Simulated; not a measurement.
# V: energy and pressure over a range of volumes, part 2 of 2

How stiff is V, and at what volume does the pressure vanish? The cell is scaled evenly, atoms carried along, and solved with LAPW, PAW and all-electron datasets made for the crystal.

DFT r²SCAN; a Materials Project cell. «Crystal datasets» are all-electron PAW datasets made for this crystal.

## (7) Volume × 1.03, LAPW

Input file input.yaml:

```yaml
crystal:
  lattice:
    - [-1.5059648988, 1.5059648988, 1.5059648988]
    - [1.5059648988, -1.5059648988, 1.5059648988]
    - [1.5059648988, 1.5059648988, -1.5059648988]
  atoms:
    - { symbol: V, position: [0.0, 0.0, 0.0] }
kpoints:
  mp_grid: { grid: [15, 15, 15] }
scf:
  occupations: { method: fermi_dirac, width: 0.03 }
hamiltonian:
  xc: r2scan
  pseudopotentials: { kind: all_electron, lapw: { basis_error: 0.00025 } }
output:
  forces: true
  stress: true
  eigenvalues: true
```

Command:

```sh
$ dft run input.yaml --threads 1 --pin off --max-ram 2048MiB --backend cpu --events-out ev --progress --plain --runs-dir out
```

The program printed, shortened:

```text
LAPW: plane waves up to 8.914 Å⁻¹, error target 2.5e-4 eV per atom; small_component_spin mean_spin; V in spheres of 1.304 Å, 13 of its electrons in bands, Dirac shells []
[...]
Pseudopotentials: kind: all_electron
Pseudopotential: V, LAPW, valence charge 13, Koelling and Harmon's equation, gaussian nucleus
Functional definition: r2SCAN
[...]
Crystal: 1 atoms, lattice volume = 13.662 Å³
Basis set: ecut = 302.71329212125397 eV, 177 PW (Γ), exchange–correlation at level 3
Bands: 11, of which v1, the nominal top of the filled ones, is band 7 counted from 1 (6 counted from 0)
Symmetry: 48 space group operations
Space group: Im-3m (ITA 229), of the structure as read, at distance tolerance 2.4e-5 Å
k-points: 120 of 3375
[...]
SCF iter   1: F=—  HF=-25837.716257 eV  |F-HF|=—  |Δ(HF+E_count)|=         —  Δρ=3.80e-2  dr2=1.17e-1  dr2_τ=2.29e-1  ethr=8.90e-4  ⟨swp⟩=2.6  Hψ=9272  notcnv=0
[...]
the basis was enlarged: its passes take 2.0 MiB over the memory plan, 1 of 1 planned eigensolver slots
[...]
SCF iter   7: F=-25837.412296 eV  HF=-25837.412296 eV  |F-HF|=5.46e-10  |Δ(HF+E_count)|=   6.79e-8  Δρ=1.23e-6  dr2=1.23e-10  dr2_τ=2.68e-12  ethr=2.35e-11  ⟨swp⟩=3.0  Hψ=4278  notcnv=0
[...]
SCF converged after 7 iterations
Free energy (F): -25837.412296 eV
[...]
E sigma→0 (E₀):  -25837.409764 eV
Entropy (-TS):   -0.005064 eV (-5.064 meV/atom)
Fermi energy:    16.711346 eV
[...]
--- Forces (eV/Å), atoms counted from 1 ---
  atom   1  V     -0.00000000     0.00000000     0.00000000
[...]
--- Stress (GPa, compression-positive) ---
       -5.676353      -0.000000       0.000000
       -0.000000      -5.676353      -0.000000
        0.000000      -0.000000      -5.676353
  P = ⅓ Tr σ = -5.6764 GPa (-56.764 kbar)
--- Band table (eV; the first three rows and the last of 120) ---
  k-point 0: bands = ["-49.6443", "-21.7977", "-21.7977", "-21.7977", "9.6813", "17.1927", "17.1927", "17.1927", "19.3356", "19.3356", "37.9449"]
[...]
```

It took 11 s on 1 thread, shared host.

This run gives: pressure -5.68 GPa; no gap.

## (8) Volume × 1.03, PAW

input.yaml, as its differences from that of step 7:

```diff
@@ -13,3 +13,3 @@
   xc: r2scan
-  pseudopotentials: { kind: all_electron, lapw: { basis_error: 0.00025 } }
+  pseudopotentials: { kind: paw }
 output:
@@ -18 +18,2 @@
   eigenvalues: true
+  efg: { contact_densities: true }
```

Command:

```sh
$ dft run input.yaml --threads 1 --pin off --max-ram 2048MiB --backend cpu --events-out ev --progress --plain --runs-dir out
```

The program printed, shortened:

```text
[...]
Pseudopotentials: kind: paw
Pseudopotential: V, paw, valence charge 13, recommended cutoff 500 eV (meta_gga)
Functional definition: r2SCAN
[...]
Crystal: 1 atoms, lattice volume = 13.662 Å³
Basis set: ecut = 500 eV, 369 PW (Γ), exchange–correlation on 80×80×80 points (64 copies of the dense FFT grid, shifted against one another)
Bands: 11, of which v1, the nominal top of the filled ones, is band 7 counted from 1 (6 counted from 0)
Symmetry: 48 space group operations
Space group: Im-3m (ITA 229), of the structure as read, at distance tolerance 2.4e-5 Å
k-points: 120 of 3375
[...]
SCF iter   1: F=—  HF=-2917.038770 eV  |F-HF|=—  |Δ(HF+E_count)|=         —  Δρ=1.84e-2  dr2=3.55e-2  dr2_τ=1.76e-2  ethr=1.77e-3  ⟨swp⟩=4.3  Hψ=6527  notcnv=0
[...]
SCF iter   6: F=-2917.061784 eV  HF=-2917.061784 eV  |F-HF|=1.13e-9  |Δ(HF+E_count)|=   9.49e-7  Δρ=8.72e-6  dr2=5.80e-9  dr2_τ=4.39e-10  ethr=7.69e-10  ⟨swp⟩=5.3  Hψ=5772  notcnv=0
[...]
SCF converged after 6 iterations
Free energy (F): -2917.061784 eV
[...]
E sigma→0 (E₀):  -2917.059247 eV
Entropy (-TS):   -0.005073 eV (-5.073 meV/atom)
Fermi energy:    16.189625 eV
[...]
--- Forces (eV/Å), atoms counted from 1 ---
  atom   1  V     -0.00000000     0.00000000    -0.00000000
[...]
--- Stress (GPa, compression-positive) ---
       -5.649663      -0.000000       0.000000
        0.000000      -5.649663       0.000000
       -0.000000      -0.000000      -5.649663
  P = ⅓ Tr σ = -5.6497 GPa (-56.497 kbar)
--- PAW observables at the nuclei: V_zz in 10²¹ V/m², potentials from the cell's mean, atoms counted from 1 ---
  atom   1  V  V_zz =    -0.000000   η = 0.0000   by run symmetry: forbidden
            electrostatic potential = -2696.809683 V   contact ρ = 65940.924436 e/Å³
--- Band table (eV; the first three rows and the last of 120) ---
  k-point 0: bands = ["-50.1551", "-22.3106", "-22.3106", "-22.3106", "9.1649", "16.6682", "16.6682", "16.6682", "18.8105", "18.8105", "37.4281"]
[...]
```

It took 3.9 s on 1 thread, shared host.

In short: pressure -5.65 GPa; no gap.

## (9) Volume × 1.06, LAPW

Input file input.yaml:

```yaml
crystal:
  lattice:
    - [-1.5204462189, 1.5204462189, 1.5204462189]
    - [1.5204462189, -1.5204462189, 1.5204462189]
    - [1.5204462189, 1.5204462189, -1.5204462189]
  atoms:
    - { symbol: V, position: [0.0, 0.0, 0.0] }
kpoints:
  mp_grid: { grid: [15, 15, 15] }
scf:
  occupations: { method: fermi_dirac, width: 0.03 }
hamiltonian:
  xc: r2scan
  pseudopotentials: { kind: all_electron, lapw: { basis_error: 0.00025 } }
output:
  forces: true
  stress: true
  eigenvalues: true
```

Command:

```sh
$ dft run input.yaml --threads 1 --pin off --max-ram 2048MiB --backend cpu --events-out ev --progress --plain --runs-dir out
```

The program printed, shortened:

```text
LAPW: plane waves up to 8.818 Å⁻¹, error target 2.5e-4 eV per atom; small_component_spin mean_spin; V in spheres of 1.317 Å, 13 of its electrons in bands, Dirac shells []
[...]
Pseudopotentials: kind: all_electron
Pseudopotential: V, LAPW, valence charge 13, Koelling and Harmon's equation, gaussian nucleus
Functional definition: r2SCAN
[...]
Crystal: 1 atoms, lattice volume = 14.060 Å³
Basis set: ecut = 296.26029058182525 eV, 177 PW (Γ), exchange–correlation at level 3
Bands: 11, of which v1, the nominal top of the filled ones, is band 7 counted from 1 (6 counted from 0)
Symmetry: 48 space group operations
Space group: Im-3m (ITA 229), of the structure as read, at distance tolerance 2.4e-5 Å
k-points: 120 of 3375
[...]
SCF iter   1: F=—  HF=-25837.707541 eV  |F-HF|=—  |Δ(HF+E_count)|=         —  Δρ=3.75e-2  dr2=1.20e-1  dr2_τ=2.42e-1  ethr=9.13e-4  ⟨swp⟩=2.6  Hψ=9272  notcnv=0
[...]
the basis was enlarged: its passes take 2.0 MiB over the memory plan, 1 of 1 planned eigensolver slots
[...]
SCF iter   7: F=-25837.392341 eV  HF=-25837.392341 eV  |F-HF|=3.27e-11  |Δ(HF+E_count)|=   3.21e-8  Δρ=5.87e-7  dr2=1.80e-11  dr2_τ=4.65e-12  ethr=3.63e-11  ⟨swp⟩=3.0  Hψ=4278  notcnv=0
[...]
SCF converged after 7 iterations
Free energy (F): -25837.392341 eV
[...]
E sigma→0 (E₀):  -25837.389716 eV
Entropy (-TS):   -0.005250 eV (-5.250 meV/atom)
Fermi energy:    16.154732 eV
[...]
--- Forces (eV/Å), atoms counted from 1 ---
  atom   1  V     -0.00000000     0.00000000     0.00000000
[...]
--- Stress (GPa, compression-positive) ---
      -10.292593      -0.000000       0.000000
       -0.000000     -10.292593      -0.000000
        0.000000      -0.000000     -10.292593
  P = ⅓ Tr σ = -10.2926 GPa (-102.926 kbar)
--- Band table (eV; the first three rows and the last of 120) ---
  k-point 0: bands = ["-50.2415", "-22.4375", "-22.4375", "-22.4375", "9.1935", "16.6266", "16.6266", "16.6266", "18.6996", "18.6996", "37.1613"]
[...]
```

It took 9.4 s on 1 thread, shared host.

Result: pressure -10.29 GPa; no gap.

## (10) Volume × 1.06, PAW

input.yaml, as its differences from that of step 9:

```diff
@@ -13,3 +13,3 @@
   xc: r2scan
-  pseudopotentials: { kind: all_electron, lapw: { basis_error: 0.00025 } }
+  pseudopotentials: { kind: paw }
 output:
@@ -18 +18,2 @@
   eigenvalues: true
+  efg: { contact_densities: true }
```

Command:

```sh
$ dft run input.yaml --threads 1 --pin off --max-ram 2048MiB --backend cpu --events-out ev --progress --plain --runs-dir out
```

The program printed, shortened:

```text
[...]
Pseudopotentials: kind: paw
Pseudopotential: V, paw, valence charge 13, recommended cutoff 500 eV (meta_gga)
Functional definition: r2SCAN
[...]
Crystal: 1 atoms, lattice volume = 14.060 Å³
Basis set: ecut = 500 eV, 369 PW (Γ), exchange–correlation on 80×80×80 points (64 copies of the dense FFT grid, shifted against one another)
Bands: 11, of which v1, the nominal top of the filled ones, is band 7 counted from 1 (6 counted from 0)
Symmetry: 48 space group operations
Space group: Im-3m (ITA 229), of the structure as read, at distance tolerance 2.4e-5 Å
k-points: 120 of 3375
[...]
SCF iter   1: F=—  HF=-2917.022919 eV  |F-HF|=—  |Δ(HF+E_count)|=         —  Δρ=1.91e-2  dr2=4.08e-2  dr2_τ=1.55e-2  ethr=1.77e-3  ⟨swp⟩=4.2  Hψ=6500  notcnv=0
[...]
SCF iter   6: F=-2917.041890 eV  HF=-2917.041890 eV  |F-HF|=1.11e-9  |Δ(HF+E_count)|=   1.02e-6  Δρ=1.01e-5  dr2=7.43e-9  dr2_τ=5.12e-10  ethr=7.69e-10  ⟨swp⟩=5.3  Hψ=5772  notcnv=0
[...]
SCF converged after 6 iterations
Free energy (F): -2917.041890 eV
[...]
E sigma→0 (E₀):  -2917.039260 eV
Entropy (-TS):   -0.005259 eV (-5.259 meV/atom)
Fermi energy:    15.648430 eV
[...]
--- Forces (eV/Å), atoms counted from 1 ---
  atom   1  V     -0.00000000     0.00000000     0.00000000
[...]
--- Stress (GPa, compression-positive) ---
      -10.271121       0.000000      -0.000000
       -0.000000     -10.271121      -0.000000
        0.000000      -0.000000     -10.271121
  P = ⅓ Tr σ = -10.2711 GPa (-102.711 kbar)
--- PAW observables at the nuclei: V_zz in 10²¹ V/m², potentials from the cell's mean, atoms counted from 1 ---
  atom   1  V  V_zz =    -0.000000   η = 0.0000   by run symmetry: forbidden
            electrostatic potential = -2696.157399 V   contact ρ = 65940.362700 e/Å³
--- Band table (eV; the first three rows and the last of 120) ---
  k-point 0: bands = ["-50.7366", "-22.9347", "-22.9347", "-22.9347", "8.6926", "16.1180", "16.1180", "16.1180", "18.1904", "18.1904", "36.6601"]
[...]
```

Run time: 3.9 s. Hardware: 1 thread, shared host.

This run gives: pressure -10.27 GPa; no gap.

## (11) Volume × 1.06, crystal datasets

input.yaml, as its differences from that of step 10:

```diff
@@ -13,3 +13,3 @@
   xc: r2scan
-  pseudopotentials: { kind: paw }
+  pseudopotentials: { kind: all_electron, datasets: crystal }
 output:
```

Command:

```sh
$ dft run input.yaml --threads 1 --pin off --max-ram 2048MiB --backend cpu --events-out ev --progress --plain --runs-dir out
```

The program printed, shortened:

```text
[...]
Pseudopotentials: kind: all_electron
Pseudopotential: V, paw, valence charge 13, recommended cutoff 280 eV (normal), Koelling and Harmon's equation, gaussian nucleus
Functional definition: r2SCAN
[...]
Crystal: 1 atoms, lattice volume = 14.060 Å³
Basis set: ecut = 280 eV, 141 PW (Γ), exchange–correlation on 60×60×60 points (27 copies of the dense FFT grid, shifted against one another)
Bands: 11, of which v1, the nominal top of the filled ones, is band 7 counted from 1 (6 counted from 0)
Symmetry: 48 space group operations
Space group: Im-3m (ITA 229), of the structure as read, at distance tolerance 2.4e-5 Å
k-points: 120 of 3375
[...]
SCF iter   1: F=—  HF=-25838.848309 eV  |F-HF|=—  |Δ(HF+E_count)|=         —  Δρ=2.03e-1  dr2=5.57e0  dr2_τ=7.59e-3  ethr=4.25e-2  ⟨swp⟩=2.0  Hψ=6934  notcnv=0
[...]
In the spheres:  the bands' charges fall short by 2.7e-6 e at most (sound up to 1e-3)
Fermi energy:    16.154465 eV
[...]
  The terms above E_closure are by the made datasets' own strengths, without shells solved beside the bands.
--- Forces (eV/Å), atoms counted from 1 ---
  atom   1  V      0.00000000     0.00000000     0.00000000
[...]
--- Stress (GPa, compression-positive) ---
      -10.306926       0.000000       0.000000
        0.000000     -10.306926      -0.000000
        0.000000       0.000000     -10.306926
  P = ⅓ Tr σ = -10.3069 GPa (-103.069 kbar)
--- PAW observables at the nuclei: V_zz in 10²¹ V/m², potentials from the cell's mean, atoms counted from 1 ---
  atom   1  V  V_zz =    +0.000000   η = 0.0000   by run symmetry: forbidden
            electrostatic potential = -2696.703611 V   contact ρ = 65960.281405 e/Å³
--- Band table (eV; the first three rows and the last of 120) ---
  k-point 0: bands = ["-50.2416", "-22.4377", "-22.4377", "-22.4377", "9.1930", "16.6266", "16.6266", "16.6266", "18.6992"]
[...]
```

Wall time 8.4 s (1 thread, shared host).

Read from it: pressure -10.31 GPa; no gap.

## (12) Fits

The rows at scale 1 come from earlier runs of the unscaled cell with the same settings.

| method | volume (Å³/atom) | F above the lowest (meV/atom) | pressure (GPa) |
| --- | --- | --- | --- |
| LAPW | 12.475 | 28.7 | 12.80 |
| LAPW | 12.866 | 6.3 | 5.70 |
| LAPW | 13.264 | 0.0 | -0.41 |
| LAPW | 13.662 | 7.7 | -5.68 |
| LAPW | 14.060 | 27.7 | -10.29 |
| PAW | 12.475 | 29.0 | 12.88 |
| PAW | 12.866 | 6.5 | 5.75 |
| PAW | 13.264 | 0.0 | -0.38 |
| PAW | 13.662 | 7.6 | -5.65 |
| PAW | 14.060 | 27.5 | -10.27 |
| crystal datasets | 12.475 | – | 12.77 |
| crystal datasets | 13.264 | – | -0.45 |
| crystal datasets | 14.060 | – | -10.31 |

## (13) Results

This closing draws on all 2 parts.

```
                      quantity           value
     equilibrium volume (LAPW)  13.235 Å³/atom
           bulk modulus (LAPW)         192 GPa
its pressure derivative (LAPW)             4.0
      equilibrium volume (PAW)  13.237 Å³/atom
            bulk modulus (PAW)         192 GPa
 its pressure derivative (PAW)             4.1
```

In words: By LAPW, the pressure vanishes at 13.23 Å³/atom (-0.2 % from the starting cell) and the bulk modulus there is 192 GPa (Birch-Murnaghan, third order). PAW's volume lies +0.02 % and its modulus +0.2 % from LAPW's. No thermal or zero-point expansion is included.
